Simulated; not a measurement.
## MgSe (P6_3mc) at 2 levels of theory

One geometry, relaxed with PBE; plane waves with PAW potentials, scalar-relativistic. No spin polarisation. Gaps are the least over mesh and band path; pressure is positive in compression.

```
Mg Se
1.0
     4.25565    0.00000    0.00000
    -2.12783    3.68550    0.00000
     0.00000    0.00000    6.86488
Mg Se
2 2
Direct
  0.66667 0.33333 0.49810
  0.33333 0.66667 0.99810
  0.66667 0.33333 0.87690
  0.33333 0.66667 0.37690
```

| level | cutoff (eV) | k mesh | gap (eV) | pressure (GPa) |
| --- | --- | --- | --- | --- |
| PBE | 420 | 6×6×4 | 2.56 | 0.0 |

Task: What comes out on the same cell with PBEsol?

Result:
| level | cutoff (eV) | k mesh | gap (eV) | pressure (GPa) |
| --- | --- | --- | --- | --- |
| PBEsol | 420 | 6×6×4 | 2.41 | -1.3 |

It was relaxed from a Materials Project cell.

Timing: 3 of the runs behind this (inputs of 4 atoms) took 11 to 49 s of wall time each, on one thread of AMD EPYC 9B14 (Zen 4). The hosts were shared, so the times are rough. The program was a development build.
